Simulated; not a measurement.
From input file to script: LaAs, space group Fm-3m.

```yaml
crystal:
  lattice:
    - [0.0, 3.0755, 3.0755]
    - [3.0755, 0.0, 3.0755]
    - [3.0755, 3.0755, 0.0]
  atoms:
    - { symbol: La, position: [0.5, 0.5, 0.5] }
    - { symbol: As, position: [0.0, 0.0, 0.0] }
basis:
  ecutwfc: 450.0
kpoints:
  mp_grid: { grid: [6, 6, 6] }
  band_path:
    path:
      - [0.375, 0.375, 0.75]
      - [0.0, 0.0, 0.0]
      - [0.5, 0.5, 0.5]
      - [0.5, 0.25, 0.75]
      - [0.5, 0.0, 0.5]
    npoints: 8
hamiltonian:
  xc: pbesol
scf:
  n_extra_bands: 6
  occupations: { method: gaussian, width: 0.1 }
output:
  write_density: true
```

The program run on that file:
```console
$ dft run input.yaml --threads 1 --pin off --max-ram 3072MiB --backend cpu --events-out ev --progress --plain --runs-dir out
scf.n_extra_bands = 6 over 13 filled bands (N_el = 26.0): the run solves 19 bands
Engine: dft, aarch64-unknown-linux-gnu
Pseudopotentials: kind: paw
Pseudopotential: La, paw, valence charge 11, recommended cutoff 420 eV (normal), La.paw
Pseudopotential: As, paw, valence charge 15, recommended cutoff 420 eV (normal), As.paw
Functional definition: PBEsol
  exchange = pbesol_x
  correlation = pbesol_c
Crystal: 2 atoms, lattice volume = 58.180 Å³
Basis set: ecut = 450 eV, 1243 PW (Γ)
Bands: 19, of which v1, the nominal top of the filled ones, is band 13 counted from 1 (12 counted from 0)
Symmetry: 48 space group operations
Space group: Fm-3m (ITA 225), of the structure as read, at distance tolerance 3.9e-5 Å
k-points: 16 of 216
Non-local potential: La, projectors of the file, l = 0: 3, l = 1: 2, l = 2: 2, l = 3: 3
Non-local potential: As, projectors of the file, l = 0: 2, l = 1: 2, l = 2: 3, l = 3: 1
PAW form: soft (Blöchl's): semilocal exchange-correlation on the pseudo side does not see the compensation charge
PAW frozen core: La, regenerated for the run's functional, and the local potential with it (the file was generated under x = pbe(κ = 0.804, μ = 0.2195149727645171), c = pbe(β = 0.06672455060314922))
PAW frozen core: As, regenerated for the run's functional, and the local potential with it (the file was generated under x = pbe(κ = 0.804, μ = 0.2195149727645171), c = pbe(β = 0.06672455060314922))
PAW one-centre angular grid: La, 590 points (default); XC on 64 Gauss nodes
PAW one-centre angular grid: As, 590 points (default); XC on 64 Gauss nodes
Initial density: superposition of atomic densities (neutral atoms: chi_scale 0, normalization atom), corrected by the library's trained network
Initial wavefunctions: pseudopotential atomic-orbital guess
Functional: x = pbesol(κ = 0.804, μ = 0.12345679012345678), c = pbesol(β = 0.046)
SCF iter   1: F=—  HF=-10977.360355 eV  |F-HF|=—  |Δ(HF+E_count)|=         —  Δρ=1.75e-3  dr2=2.24e-3  ethr=1.77e-3  ⟨swp⟩=4.8  Hψ=1213  notcnv=0
preconditioner: auto → none  [insulator: Δε(μ)=0.288 eV  Ē_g=11.102 eV  σ=0.100 eV  W_gap=0.96  n_scr=14 (ndim 8)  ℏωp=18.2 eV  f_vac=0.000  D(μ)=0.14/eV (n_scr^D=0)  ε∞_Penn≈3.7]
SCF iter   2: F=—  HF=-10977.359239 eV  |F-HF|=—  |Δ(HF+E_count)|=   1.12e-3  Δρ=7.96e-4  dr2=1.99e-4  ethr=8.63e-6  ⟨swp⟩=2.0  Hψ=638  notcnv=0
SCF iter   3: F=—  HF=-10977.359279 eV  |F-HF|=—  |Δ(HF+E_count)|=   4.00e-5  Δρ=4.05e-4  dr2=6.68e-5  ethr=7.66e-7  ⟨swp⟩=3.0  Hψ=492  notcnv=0
SCF iter   4: F=—  HF=-10977.359292 eV  |F-HF|=—  |Δ(HF+E_count)|=   1.31e-5  Δρ=1.29e-4  dr2=8.46e-6  ethr=2.57e-7  ⟨swp⟩=2.0  Hψ=348  notcnv=0
iter 5 did not close the SCF: its close was put off for the readings that it lacked (scf_convergence_deferred on its scf_iter line)
SCF iter   5: F=-10977.359292 eV  HF=-10977.359292 eV  |F-HF|=2.49e-8  |Δ(HF+E_count)|=   5.41e-8  Δρ=1.16e-5  dr2=3.19e-8  ethr=3.26e-8  ⟨swp⟩=2.1  Hψ=352  notcnv=0
SCF iter   6: F=-10977.359292 eV  HF=-10977.359292 eV  |F-HF|=9.09e-10  |Δ(HF+E_count)|=   2.07e-8  Δρ=2.71e-6  dr2=2.08e-9  ethr=1.23e-10  ⟨swp⟩=3.7  Hψ=973  notcnv=0
SCF 1 converged in 6 iterations: F = -10977.359292 eV  dr2 = 2.08e-9
  greatest PAW one-centre occupation: 0.999 electrons in one spin orbital (limit 2), on the As atom at site 1 (counted from 0), in its partial waves of l = 2
NSCF: frozen V_eff on 33 k-points
SCF converged after 6 iterations
Free energy (F): -10977.359292 eV
Harris-Foulkes:  -10977.359292 eV  (|F-HF|=9.09e-10)
Internal energy: -10977.358663 eV  (E = F + TS)
E sigma→0 (E₀):  -10977.358978 eV
Entropy (-TS):   -0.000629 eV (-0.314 meV/atom)
Fermi energy:    9.807723 eV
--- Per-component energies (eV) ---
  E_band       = -269.674054
  E_kinetic    = 295.191949
  E_local      = -2238.448665  (includes V_loc(G=0)·N_el)
  E_nonlocal   = -571.026610
  E_hartree    = 1153.033586
  E_xc         = -217.328123
  E_vxc        = -226.854907  (∫ρ·V_xc dr)
  E_paw        = -7122.129591  (= ΣΔE_a)
  E_vpaw       = 165.396156  (= ΣTr[D̂ρ^β])
  E_aug_tail   = 0.000007  (compensation charges beyond the density's cutoff)
  E_ewald      = -2277.787155
  E_core_change = 1.135938  (= ΣΔE_core)
  E_smearing   = -0.000629  (= −TS)
  E_closure    = -0.000000  (closes the sum)
  Σ components = -10977.359292   (vs F -10977.359292, Δ=0.00e0)
--- Band table (eV; the first three rows and the last of 16) ---
  k-point 0: bands = ["-24.1735", "-24.1735", "-24.1620", "-24.1620", "-24.1620", "-22.1780", "-5.7192", "-5.7192", "-5.7192", "-0.0514", "9.9420", "9.9420", "9.9420", "11.4558", "11.4558", "11.4558", "12.1718", "12.3620", "12.3620"]
  k-point 1: bands = ["-24.1736", "-24.1736", "-24.1620", "-24.1619", "-24.1619", "-22.1685", "-5.8883", "-5.7276", "-5.7276", "0.2708", "8.7599", "9.2568", "9.2568", "11.4518", "11.7716", "11.7716", "12.4402", "12.5048", "12.5048"]
  k-point 2: bands = ["-24.1737", "-24.1737", "-24.1619", "-24.1618", "-24.1618", "-22.1493", "-6.1917", "-5.7441", "-5.7441", "0.9299", "7.2618", "8.4311", "8.4311", "11.7414", "12.2134", "12.2134", "12.5566", "12.5566", "12.6043"]
  k-point 15: bands = ["-24.1777", "-24.1735", "-24.1620", "-24.1616", "-24.1614", "-22.1222", "-6.0778", "-5.9508", "-5.9251", "0.5795", "8.4182", "8.6603", "8.8218", "11.1551", "12.2501", "12.4595", "12.5005", "12.5377", "12.6130"]
```

`laas_bands.py`
```python
import logging
import sys

import dft as az
import matplotlib.pyplot as plt
import numpy as np

logging.basicConfig(stream=sys.stdout, format="%(name)s: %(message)s")
log = logging.getLogger("calc")
log.setLevel(logging.INFO)


def main() -> None:
    structure = (
        az.Lattice.of([0.0, 3.0755, 3.0755], [3.0755, 0.0, 3.0755], [3.0755, 3.0755, 0.0])
        .atom("La", [0.5, 0.5, 0.5])
        .atom("As", [0.0, 0.0, 0.0])
    )

    path = [
        ("K", (0.375, 0.375, 0.75)),
        ("G", (0.0, 0.0, 0.0)),
        ("L", (0.5, 0.5, 0.5)),
        ("W", (0.5, 0.25, 0.75)),
        ("X", (0.5, 0.0, 0.5)),
    ]
    job = (
        structure.calculation()
        .functional("pbesol")
        .basis(450)
        .kpoints(length=20)
        .occupations("gaussian", width=0.1)
        .band_structure([point for _, point in path], intervals=8)
        .scf(extra_bands=6)
        .density()
    )
    done = job.run(threads=1, backend="cpu")
    report = done.report

    n_atoms = len(report["lattice"]["sites"])
    print("F =", round(report["free_energy_ev"], 4), "eV for", n_atoms, "atoms")
    print("E(sigma -> 0) =", round(report["energy_sigma0_ev"], 4), "eV, TS =", round(report["entropy_ts_ev"], 5), "eV")
    print("closed by", report["closed_by"], "after", report["n_iterations"], "iterations")

    rho = done.density()
    total = sum(ch.density_e_per_ang3 for ch in rho.channels[:2]) if len(rho.channels) < 3 else rho.channels[0].density_e_per_ang3
    print("grid", rho.dims, "electrons", round(float(total.mean() * rho.cell_volume_ang3), 4))
    log.info(f"density range {total.min():.4f} to {total.max():.4f} e/A^3")
    print(np.array2string(total[:: max(rho.dims[0] // 8, 1), :: max(rho.dims[1] // 8, 1), 0], precision=3, suppress_small=True))

    print("doubts on the final state:", report["published_state_doubts"] or "none")
    print("warnings:", sorted({n["data"]["kind"] for n in done.notices if n["data"].get("severity") in ("warning", "doubt")}) or "none")

    bands = done.band_structure()
    fermi = bands.fermi_energy_ev
    log.info(f"zero of the bands: {fermi:.3f} eV, the Fermi level found on the SCF mesh")
    reciprocal = 2 * np.pi * np.linalg.inv(done.lattice.cell_ang).T
    steps = np.linalg.norm(np.diff(bands.kpoints_frac @ reciprocal, axis=0), axis=1)
    distance = np.concatenate([[0], np.cumsum(steps)])
    fig, ax = plt.subplots(figsize=(5, 4))
    for channel, colour in zip(bands.channels, ("C0", "C3")):
        ax.plot(distance, channel.eigenvalues_ev - fermi, colour, lw=1)
    ax.set_xticks(distance[::8], [label for label, _ in path])
    ax.set(ylim=(-6, 6), ylabel="E - E_F (eV)", xlim=(0, distance[-1]))
    ax.grid(axis="x")
    fig.savefig("bands.png", dpi=100)
    first = bands.channels[0].eigenvalues_ev - fermi
    near = np.argsort(np.abs(first.mean(axis=0)))[:4]
    for band in sorted(near):
        log.info(f"band {band + 1}: {first[:, band].min():.3f} to {first[:, band].max():.3f} eV")


if __name__ == "__main__":
    main()
```

`python laas_bands.py` gives:
```text
F = -10977.3593 eV for 2 atoms
E(sigma -> 0) = -10977.359 eV, TS = 0.00063 eV
closed by deck_thresholds after 6 iterations
grid (32, 32, 32) electrons 26.0
calc: density range 0.0361 to 33.8612 e/A^3
[[33.861  4.593  0.395  0.118  0.065  0.118  0.395  4.593]
 [ 4.593  0.574  0.176  0.072  0.072  0.176  0.574  4.593]
 [ 0.395  0.176  0.079  0.056  0.079  0.176  0.395  0.574]
 [ 0.118  0.072  0.056  0.056  0.072  0.118  0.176  0.176]
 [ 0.065  0.072  0.079  0.072  0.065  0.072  0.079  0.072]
 [ 0.118  0.176  0.176  0.118  0.072  0.056  0.056  0.072]
 [ 0.395  0.574  0.395  0.176  0.079  0.056  0.079  0.176]
 [ 4.593  4.593  0.574  0.176  0.072  0.072  0.176  0.574]]
doubts on the final state: none
warnings: none
calc: zero of the bands: 9.808 eV, the Fermi level found on the SCF mesh
calc: band 11: -3.171 to 0.134 eV
calc: band 12: -1.683 to 0.134 eV
calc: band 13: -1.683 to 0.134 eV
calc: band 14: -0.156 to 2.296 eV
```

Caveats:
- Absolute energies stand on the zero of these potentials, so only differences at equal settings mean something. A total without «per atom» is that of the cell as typed.
- The computed bands are complete only to about 2.6 eV above the Fermi level.
- For a metal this k-point mesh is coarse: on a finer one energies can move by several to tens of meV an atom and pressures by half a GPa or more, differences at one mesh by less.
- Grid values close to the nuclei reflect the PAW or pseudopotential construction, not the all-electron fields.
- The structure is a deposited one; some such entries were measured under pressure or heat, so a shift against it needn't be the functional's error alone.
- Gaps and levels are Kohn-Sham values on a finite set of k-points, without spin-orbit coupling.
- It ran for 2.7 s on 1 thread of Arm Neoverse V2, on a shared host, peak memory 0.41 GiB.

(Lines on the test bed's own set-up are left out of the output.)
